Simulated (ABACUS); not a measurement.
# CaS (Oldhamite) (Fm-3m) in ABACUS: single point with LDA

Aim: the single point of CaS (Oldhamite) with LDA.

Program: ABACUS 3.10.1. These are calculated values, not measurements. Logs are shortened: lines on timing, memory, paths and dates and some standing lists are left out, and cuts for length are marked.

## Step 1: The structure

It takes space group Fm-3m (No. 225, cubic). Conventional cell: a = 5.686 Å, b = 5.686 Å, c = 5.686 Å, α = 90.00°, β = 90.00°, γ = 90.00°. Ca (site symmetry m-3m) is surrounded by 6 S at 2.84 Å. S (site symmetry m-3m) is surrounded by 6 Ca at 2.84 Å.

## Step 2: Single point, LDA

Input file INPUT:

```
INPUT_PARAMETERS
suffix              CaS
calculation         scf
basis_type          pw
pseudo_dir          ./
symmetry            1
dft_functional      pz
ecutwfc             73
pseudo_rcut         7
nspin               1
nbands              18
ks_solver           dav
smearing_method     fd
smearing_sigma      0.00367493
scf_thr             1e-08
scf_nmax            100
mixing_type         broyden
mixing_beta         0.7
cal_force           1
cal_stress          1
out_chg             1
out_pot             2
out_elf             1
```

Input file STRU:

```
ATOMIC_SPECIES
Ca 40.0780 Ca.upf
S 32.0600 S.upf

LATTICE_CONSTANT
1.8897261246

LATTICE_VECTORS
0.0000000000 2.8430000000 2.8430000000
2.8430000000 0.0000000000 2.8430000000
2.8430000000 2.8430000000 0.0000000000

ATOMIC_POSITIONS
Cartesian

Ca
0.0
1
0.0000000000 0.0000000000 0.0000000000 1 1 1

S
0.0
1
2.8430000000 2.8430000000 2.8430000000 1 1 1
```

Input file KPT:

```
K_POINTS
0
Gamma
6 6 6 0 0 0
```

Potentials or basis: PseudoDojo NC SR 0.4.1 LDA stringent, plane waves.

Launch:

```
$ OMP_NUM_THREADS=1 mpirun -np 4 abacus > log
```

running log:

```text
ABACUS v3.10.1

               Atomic-orbital Based Ab-initio Computation at UStc

 ------------------------------------------------------------------------------------

 READING GENERAL INFORMATION
                           global_out_dir = OUT.CaS/
                           global_in_card = INPUT
                               pseudo_dir = ./
                              orbital_dir =
                                    DSIZE = 4
                                    GSIZE = 1

 READING UNITCELL INFORMATION
                                    ntype = 2
                  lattice constant (Bohr) = 1.88973
              lattice constant (Angstrom) = 1

 READING ATOM TYPE 1
                               atom label = Ca
                      L=0, number of zeta = 1
                      L=1, number of zeta = 1
                      L=2, number of zeta = 1
             number of atom for this type = 1

 READING ATOM TYPE 2
                               atom label = S
                      L=0, number of zeta = 1
                      L=1, number of zeta = 1
                      L=2, number of zeta = 1
             number of atom for this type = 1

                        TOTAL ATOM NUMBER = 2
CARTESIAN COORDINATES ( UNIT =       1.889726124600 Bohr ).
    atom                   x                   y                   z     mag                  vx                  vy                  vz
tauc_Ca1            0.0000000000        0.0000000000        0.0000000000  0.0000        0.0000000000        0.0000000000        0.0000000000
tauc_S1            2.8430000000        2.8430000000        2.8430000000  0.0000        0.0000000000        0.0000000000        0.0000000000

                          Volume (Bohr^3) = 310.14
                             Volume (A^3) = 45.9579

 Lattice vectors: (Cartesian coordinate: in unit of a_0)
                   +0              +2.843              +2.843
               +2.843                  +0              +2.843
               +2.843              +2.843                  +0
 Reciprocal vectors: (Cartesian coordinate: in unit of 2 pi/a_0)
            -0.175871           +0.175871           +0.175871
            +0.175871           -0.175871           +0.175871
            +0.175871           +0.175871           -0.175871
 The esolver type has been set to : ksdft_pw

                PAO radial cut off (Bohr) = 7

 Read in pseudopotential file is Ca.upf
                     pseudopotential type = NC
          exchange-correlation functional = SLAPWNOGXNOGC
                 nonlocal core correction = 1
                        valence electrons = 10
                                     lmax = 2
                           number of zeta = 3
                     number of projectors = 6
                           L of projector = 0
                           L of projector = 0
                           L of projector = 1
                           L of projector = 1
                           L of projector = 2
                           L of projector = 2
 XC functional updated to : pz
          exchange-correlation functional = PZ
                PAO radial cut off (Bohr) = 7

 Read in pseudopotential file is S.upf
                     pseudopotential type = NC
          exchange-correlation functional = SLAPWNOGXNOGC
                 nonlocal core correction = 1
                        valence electrons = 6
                                     lmax = 2
                           number of zeta = 2
                     number of projectors = 6
                           L of projector = 0
                           L of projector = 0
                           L of projector = 1
                           L of projector = 1
                           L of projector = 2
                           L of projector = 2
 XC functional updated to : pz
          exchange-correlation functional = PZ
     initial pseudo atomic orbital number = 9

 SETUP THE ELECTRONS NUMBER
            electron number of element Ca = 10
      total electron number of element Ca = 10
             electron number of element S = 6
       total electron number of element S = 6
            AUTOSET number of electrons:  = 16
                           occupied bands = 8
                                   NBANDS = 18
                                   NLOCAL = 18

%%%%%%%%%%%%%%%%%%%%%%%%%%%%%%%%%%%%%%%%%%%%%%%%%%%%%%%%%%%%%%%%%%%%%%%%%%%%%%%%%%%%%%%%%%%%%%%%%%%%%%%%%%
 Warning: the number of valence electrons in pseudopotential > 2 for Ca: [Ar] 4s2
 Pseudopotentials with additional electrons can yield (more) accurate outcomes, but may be less efficient.
 If you're confident that your chosen pseudopotential is appropriate, you can safely ignore this warning.
%%%%%%%%%%%%%%%%%%%%%%%%%%%%%%%%%%%%%%%%%%%%%%%%%%%%%%%%%%%%%%%%%%%%%%%%%%%%%%%%%%%%%%%%%%%%%%%%%%%%%%%%%%

 SETUP THE PLANE WAVE BASIS
 energy cutoff for charge/potential (unit:Ry) = 292
            fft grid for charge/potential = [ 45, 45, 45 ]
                        fft grid division = [ 1, 1, 1 ]
        big fft grid for charge/potential = [ 45, 45, 45 ]
                                     nbxx = 24300
                                     nrxx = 24300

 SETUP PLANE WAVES FOR CHARGE/POTENTIAL
                    number of plane waves = 26229
                         number of sticks = 1159

 PARALLEL PW FOR CHARGE/POTENTIAL
     PROC   COLUMNS(POT)             PW
        1            290           6559
        2            289           6555
        3            290           6557
        4            290           6558
 --------------- sum -------------------
        4           1159          26229
                            number of |g| = 288
                                  max |g| = 26.3527
                                  min |g| = 0

----------- Double Check Mixing Parameters Begin ------------
mixing_type: broyden
mixing_beta: 0.7
mixing_gg0: 1
mixing_gg0_min: 0.1
mixing_ndim: 8
----------- Double Check Mixing Parameters End ------------

 LATTICE VECTORS: (CARTESIAN COORDINATE: IN UNIT OF A0)
                   +0              +2.843              +2.843
               +2.843                  +0              +2.843
               +2.843              +2.843                  +0
                       right hand lattice = 1
                                   NORM_A = 4.02061
                                   NORM_B = 4.02061
                                   NORM_C = 4.02061
                           ALPHA (DEGREE) = 60
                           BETA  (DEGREE) = 60
                           GAMMA (DEGREE) = 60

 The lattice vectors have been changed (STRU_SIMPLE.cif)

(for optimal symmetric configuration:)
                             BRAVAIS TYPE = 3
                     BRAVAIS LATTICE NAME = 03. Cubic F (face-centered)
                                    ibrav = 3
                                    IBRAV = 3
                                  BRAVAIS = FACE CENTERED CUBIC
                       LATTICE CONSTANT A = 5.686
Original cell was already a primitive cell.
                        ROTATION MATRICES = 48
              PURE POINT GROUP OPERATIONS = 48
                   SPACE GROUP OPERATIONS = 48
                              POINT GROUP = O_h
               POINT GROUP IN SPACE GROUP = O_h

 SETUP K-POINTS
                                    nspin = 1
                   Input type of k points = Monkhorst-Pack(Gamma)
                                   nkstot = 216
                       right hand lattice = 1
(for reciprocal lattice: )
                             BRAVAIS TYPE = 2
                     BRAVAIS LATTICE NAME = 02. Cubic I (body-centered)
                                    ibrav = 2
                       right hand lattice = 1
(for k-lattice: )
                             BRAVAIS TYPE = 2
                     BRAVAIS LATTICE NAME = 02. Cubic I (body-centered)
                                    ibrav = 2
                       right hand lattice = 1
                        ROTATION MATRICES = 48
                               nkstot_ibz = 16
K-POINTS REDUCTION ACCORDING TO SYMMETRY
     IBZ    DIRECT_X    DIRECT_Y    DIRECT_Z  WEIGHT  ibz2bz
       1  0.00000000  0.00000000  0.00000000  0.0046       0
       2  0.16666667  0.16666667  0.16666667  0.0370       1
       3  0.33333333  0.33333333  0.33333333  0.0370       2
       4  0.50000000  0.50000000  0.50000000  0.0185       3
       5  0.16666667  0.16666667  0.00000000  0.0278       7
       6  0.33333333  0.33333333  0.16666667  0.1111       8
[... 8 lines left out ...]
      15  0.50000000  0.33333333 -0.33333333  0.1111      52
      16  0.50000000  0.33333333 -0.16666667  0.0556      58

                               nkstot now = 16
[... K-POINTS DIRECT COORDINATES: 16 rows ...]

           k-point number in this process = 16
       minimum distributed K point number = 16
[... stars of the k points ...]

[... K-POINTS CARTESIAN COORDINATES: 16 rows ...]

[... K-POINTS DIRECT COORDINATES: 16 rows ...]

 SETUP PLANE WAVES FOR WAVE FUNCTIONS
     energy cutoff for wavefunc (unit:Ry) = 73
              fft grid for wave functions = [ 45, 45, 45 ]
                    number of plane waves = 4279
                         number of sticks = 349

 PARALLEL PW FOR WAVE FUNCTIONS
     PROC   COLUMNS(POT)             PW
        1             87           1069
        2             88           1071
        3             87           1071
        4             87           1068
 --------------- sum -------------------
        4            349           4279

 SETUP NONLOCAL PSEUDOPOTENTIALS IN PLANE WAVE BASIS
 Ca non-local projectors:
 projector 1 L=0
 projector 2 L=0
 projector 3 L=1
 projector 4 L=1
 projector 5 L=2
 projector 6 L=2
 S non-local projectors:
 projector 1 L=0
 projector 2 L=0
 projector 3 L=1
 projector 4 L=1
 projector 5 L=2
 projector 6 L=2
      TOTAL NUMBER OF NONLOCAL PROJECTORS = 36

 Init Non-Local PseudoPotential table :
 Init Non-Local-Pseudopotential done.

                                     npwx = 833

 Make real space PAO into reciprocal space.
       max mesh points in Pseudopotential = 701
     dq(describe PAO in reciprocal space) = 0.01
                                    max q = 1030

 number of pseudo atomic orbitals for Ca is 3
WARNING: norm of atomic wavefunction # 3 of atomic type Ca is 0.979705, renormalized

 number of pseudo atomic orbitals for S is 2
WARNING: norm of atomic wavefunction # 1 of atomic type S is 0.999996, renormalized
WARNING: norm of atomic wavefunction # 2 of atomic type S is 0.999712, renormalized

 -------------------------------------------
 SELF-CONSISTENT
 -------------------------------------------
                                 init_chg = atomic

 PW ALGORITHM --------------- ION=   1  ELEC=   1--------------------------------
 Notice: Threshold on eigenvalues was too large.
 hsover_error=0.16 > DRHO=0.0803247
 Origin diag ethr = 0.01
 New diag ethr = 0.000502029

 Density error is 0.079951396198
                          Error Threshold = 0.00050202941121
----------------------------------------------------------
     Energy           Rydberg                 eV
----------------------------------------------------------
 E_KohnSham     -99.7707727022       -1357.4510026124
 E_Harris       -99.8569844691       -1358.6239738774
 E_Fermi        0.4771627270         6.4921319599
----------------------------------------------------------
[... 63 lines left out ...]
 Density error is 6.22921976032e-10
                          Error Threshold = 9.16112874801e-11
----------------------------------------------------------
     Energy           Rydberg                 eV
----------------------------------------------------------
 E_KohnSham     -99.7927966014       -1357.7506531347
 E_KS(sigma->0) -99.7927966014       -1357.7506531347
 E_Harris       -99.7927449656       -1357.7499505935
 E_band         -9.9221477592        -134.9977459226
 E_one_elec     -27.3787692285       -372.5072657344
 E_Hartree      18.7545582928        255.1688562549
 E_xc           -20.9675247427       -285.2778094561
 E_Ewald        -70.2010609231       -955.1344341991
 E_entropy(-TS) -0.0000000000        -0.0000000000
 E_descf        0.0000000000         0.0000000000
 E_exx          0.0000000000         0.0000000000
 E_Fermi        0.5093168628         6.9296114215
----------------------------------------------------------

 charge density convergence is achieved
 final etot is -1357.7506531 eV
 EFERMI = 6.9296114215 eV
The vacuum level is 5.7802640603 eV

 STATE ENERGY(eV) AND OCCUPATIONS    NSPIN == 1
 1/16 kpoint (Cartesian) = 0.0000 0.0000 0.0000 (828 pws)
       1       -32.9609     0.00925926
       2       -14.1786     0.00925926
       3       -14.1786     0.00925926
       4       -14.1786     0.00925926
       5       -5.46114     0.00925926
       6        5.85664     0.00925926
[... 10 lines left out ...]
      17        18.8863        0.00000
      18        18.8863        0.00000
[... 83 lines left out ...]
       2       -14.2838       0.222222
       3       -14.2018       0.222222
       4       -14.2007       0.222222
       5       -4.93782       0.222222
       6        3.62306       0.222222
[... 10 lines left out ...]
      17        16.7228    1.92423e-86
      18        18.4671        0.00000

[... levels at 10 further k points ...]

------------------------------------------------------------------------------------------
 TOTAL-FORCE (eV/Angstrom)
------------------------------------------------------------------------------------------
                       Ca1         0.0000000000         0.0000000000         0.0000000000
                        S1         0.0000000000         0.0000000000         0.0000000000
------------------------------------------------------------------------------------------

----------------------------------------------------------------
 TOTAL-STRESS (KBAR)
----------------------------------------------------------------
       -38.6813880628        -0.0000000000        -0.0000000000
        -0.0000000000       -38.6813880628         0.0000000000
        -0.0000000000         0.0000000000       -38.6813880628
----------------------------------------------------------------
 TOTAL-PRESSURE: -38.681388 KBAR

 --------------------------------------------
 !FINAL_ETOT_IS -1357.7506531347066812 eV
 --------------------------------------------
```

It took 2.9 s on 4 MPI ranks of AMD EPYC 9R45 (Zen 5), shared host; peak memory 0.24 GiB.

Results:

```
Free energy            : -1357.7507 eV
Pressure               : -3.9 GPa
Band gap on the k mesh : 2.14 eV, indirect (least direct gap 2.96 eV)
```

Levels at points of the mesh, in eV from the valence-band top:
| k point | band 4 | band 5 | band 6 | band 7 | band 8 | band 9 | band 10 | band 11 | band 12 | band 13 |
| --- | --- | --- | --- | --- | --- | --- | --- | --- | --- | --- |
| (0.00, 0.00, 0.00) | -20.04 | -11.32 | 0.00 | 0.00 | 0.00 | 3.90 | 3.96 | 3.96 | 3.96 | 4.61 |
| (0.50, 0.50, 0.50) | -20.05 | -10.47 | -3.19 | -1.20 | -1.20 | 5.02 | 5.90 | 6.03 | 6.03 | 8.07 |
| (0.50, 0.50, 0.00) | -20.09 | -10.68 | -2.33 | -0.82 | -0.82 | 2.14 | 5.47 | 5.77 | 6.64 | 6.64 |
